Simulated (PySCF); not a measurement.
**C5H6 (cyclopentadiene) at 6 levels**

We compute a comparison of 6 runs (HF/STO-3G, PBE0/6-31G*, TPSS/6-31G*, r2SCAN/6-31G*, wB97M-V/6-31G*, wB97X/6-31G*) of C5H6 (cyclopentadiene). Input form: a Python script.

Program for the calculation: PySCF 2.14.0.

2 further runs of the same task are left out: 2 set aside as unsound or not needed.

**Experimental background.**

For the adiabatic first ionization energy of gaseous cyclopentadiene, mass-selected threshold photoelectron spectroscopy gives $8.57\ \mathrm{eV}$, read from the strong transition that dominates the spectrum at $m/z = 66$; the molecule was a pyrolysis product in an argon-seeded beam [2]. That study finds good agreement with the known adiabatic value and assigns the ionic ground state to removal of an electron from the $1a_2$ $\pi$ orbital [2]. A reference work lists $8.56\ \mathrm{eV}$ [1].

The total electric dipole moment is given in reference works as $0.419\ \mathrm{D}$ [4] and $0.42\ \mathrm{D}$ [3], which are the same value to two figures. By symmetry it lies along the twofold axis.

A compiled structure from microwave spectroscopy, dating from 1965, has $\mathrm{C{=}C}$ double bonds of $1.342\ \text{Å}$, a single bond of $1.469\ \text{Å}$ between them, and bonds of $1.509\ \text{Å}$ to the $\mathrm{CH_2}$ carbon, where the ring angle is $102.8^\circ$ [5]. Zero-point motion tends to make bond lengths derived from rotational spectra longer than equilibrium ones, by a few thousandths of an ångström.

The electron affinity, compiled from work of 1984, is $-1.05\ \mathrm{eV}$ and refers to an unbound anion [1]. It is the least direct value to compare, because an ordinary bound-state calculation with very diffuse functions tends towards the neutral molecule and a free electron.

Sources

[1] a printed reference work, on ionization energies and electron affinities of organic molecules
[2] "Decomposition of Picolyl Radicals at High Temperature: A Mass Selective Threshold Photoelectron Spectroscopy Study" (2019, doi:10.1002/chem.201903937)
[3] a printed reference work, on calculated versus experimental dipole moments of hydrocarbons
[4] a printed reference work, on electric dipole moments of organic molecules
[5] a printed reference work, on microwave structures of aromatic five-membered ring molecules

The runs below aren't set against these values.

**1. Starting point**

C5H6 has 11 atoms, charge 0, and is taken as a singlet. SMILES: `C1=CCC=C1`. The shape is that of a PBE0-D4/def2-TZVP optimisation.

Bond lengths: C1–C2 1.342 Å, C2–C3 1.493 Å, C3–C4 1.493 Å, C1–C5 1.460 Å, C4–C5 1.342 Å, C1–H6 1.082 Å, C2–H7 1.081 Å, C3–H8 1.098 Å, C3–H9 1.098 Å, C4–H10 1.081 Å, C5–H11 1.082 Å. Some angles: C1–C2–C3 109.1°, C2–C1–C5 109.2°, C2–C3–C4 103.4°, C3–C4–C5 109.1°, C1–C5–C4 109.2°, C1–C2–H7 126.8°, C3–C2–H7 124.1°, C2–C1–H6 126.1°, C5–C1–H6 124.7°, C2–C3–H8 112.0°.

**2. A single-point energy at HF/STO-3G (run 1)**

The input, start.xyz:

```xyz
11
C5H6
C     -1.190900     0.435600    -0.253200
C     -0.728000     0.015400     0.934400
C      0.696000    -0.404800     0.781800
C      0.975900    -0.162000    -0.664000
C     -0.129400     0.325400    -1.248800
H     -2.189500     0.800700    -0.455900
H     -1.275300    -0.023600     1.866100
H      0.845500    -1.456900     1.058000
H      1.366100     0.173100     1.432000
H      1.927600    -0.357200    -1.138600
H     -0.232600     0.597500    -2.291400
```

The input, job.py:

```python
# C1=CCC=C1
from pyscf import gto

system = gto.Mole()
system.atom = 'start.xyz'
system.spin = 0
system.max_memory = 1860
system.basis = 'sto-3g'
system.charge = 0
system.verbose = 3
system.build()

mf = system.RHF()
mf.conv_tol = 1e-10
mf.kernel()
if not mf.converged:
    mf = mf.newton().run(mf.mo_coeff, mf.mo_occ)

etot = mf.e_tot
print(f'total energy: {etot:.8f} hartree')
```

The run is started by

```sh
$ OMP_NUM_THREADS=1 python job.py
```

Log:

```text
converged SCF energy = -190.453715085162
total energy: -190.45371509 hartree
```

Run time: 1.2 s. Hardware: 1 thread of Intel Xeon at 2.70GHz, shared host; peak memory 0.12 GiB.

**3. A single-point energy at PBE0/6-31G(d) (spherical functions) (run 2)**

The input, input.py:

```python
# C1=CCC=C1
from pyscf import gto, dft

molecule = gto.M(
    atom='''
C     -1.190900     0.435600    -0.253200
C     -0.728000     0.015400     0.934400
C      0.696000    -0.404800     0.781800
C      0.975900    -0.162000    -0.664000
C     -0.129400     0.325400    -1.248800
H     -2.189500     0.800700    -0.455900
H     -1.275300    -0.023600     1.866100
H      0.845500    -1.456900     1.058000
H      1.366100     0.173100     1.432000
H      1.927600    -0.357200    -1.138600
H     -0.232600     0.597500    -2.291400
''',
    max_memory=1860,
    spin=0,
    basis='6-31g*',
    charge=0,
    verbose=4,
)

mf = dft.RKS(molecule)
mf.xc = 'pbe0'
mf.grids.level = 5
mf.conv_tol = 1e-10
mf.kernel()
if not mf.converged:
    mf = mf.newton().run(mf.mo_coeff, mf.mo_occ)

e_tot = mf.e_tot
print('Final energy', e_tot)
```

The run is started by

```sh
$ OMP_NUM_THREADS=1 python input.py
```

Log:

```text
PySCF version 2.14.0

[... 76 lines left out ...]
converged SCF energy = -193.860098524862
Final energy -193.86009852486248
```

Wall time 19 s (1 thread of Intel Xeon at 2.70GHz, shared host); peak memory 0.41 GiB.

Runs 3 to 5 aren't shown in full; the table further down has their settings and results.

**4. A single-point energy at wB97X/6-31G(d) (spherical functions) (run 6)**

The input, run.py:

```python
# C1=CCC=C1
from pyscf import gto, dft

mol = gto.M(
    atom=[
    ('C', (-1.190900, 0.435600, -0.253200)),
    ('C', (-0.728000, 0.015400, 0.934400)),
    ('C', (0.696000, -0.404800, 0.781800)),
    ('C', (0.975900, -0.162000, -0.664000)),
    ('C', (-0.129400, 0.325400, -1.248800)),
    ('H', (-2.189500, 0.800700, -0.455900)),
    ('H', (-1.275300, -0.023600, 1.866100)),
    ('H', (0.845500, -1.456900, 1.058000)),
    ('H', (1.366100, 0.173100, 1.432000)),
    ('H', (1.927600, -0.357200, -1.138600)),
    ('H', (-0.232600, 0.597500, -2.291400)),
],
    max_memory=1860,
    charge=0,
    spin=0,
    basis='6-31g*',
    verbose=3,
)

calc0 = dft.RKS(mol, xc='wb97x')
calc0.grids.level = 5
calc0.conv_tol = 1e-10
calc0.kernel()
if not calc0.converged:
    calc0 = calc0.newton().run(calc0.mo_coeff, calc0.mo_occ)

etot = calc0.e_tot
print('E = %.10f Eh' % etot)
```

The run is started by

```sh
$ OMP_NUM_THREADS=1 python run.py
```

Log:

```text
converged SCF energy = -194.042635188952
E = -194.0426351890 Eh
```

Run time: 33 s. Hardware: 1 thread of Intel Xeon at 2.70GHz, shared host; peak memory 0.42 GiB.

**5. All runs side by side**

```
run                                 level  integration grid  nlc grid  energy (Eh)  dipole moment (D)  HOMO energy (eV)  LUMO energy (eV)  wall time
  1                             HF/STO-3G                 –         –  -190.453715               0.40             -6.77              6.93      1.2 s
  2     PBE0/6-31G* (spherical functions)                 5         –  -193.860099               0.48             -6.04             -0.07       19 s
  3     TPSS/6-31G* (spherical functions)                 5         –  -194.133837               0.47             -4.95             -0.88       42 s
  4   r2SCAN/6-31G* (spherical functions)                 5         –  -193.971073               0.51             -5.16             -0.92       40 s
  5  wB97M-V/6-31G* (spherical functions)                 5         1  -194.002334               0.45             -8.22              2.15    2.4 min
  6    wB97X/6-31G* (spherical functions)                 5         –  -194.042635               0.45             -8.35              2.16       33 s
```

**6. Results**

```
            quantity          value
 run 6: total energy  -194.04264 Eh
run 6: dipole moment         0.45 D
  run 6: HOMO energy       -8.35 eV
  run 6: LUMO energy        2.16 eV
run 6: HOMO–LUMO gap       10.51 eV
```

The dipole moment (its size) runs from 0.40 D (HF/STO-3G) to 0.51 D (r2SCAN/6-31G*). The two ends differ in method and basis. The HOMO–LUMO gap runs from 4.07 eV (TPSS/6-31G*) to 13.70 eV (HF/STO-3G). Totals of different functionals can't be ranked against each other. In run 1 the basis is minimal, so the values are rough. All runs together took 4.6 min, the longest 2.4 min.
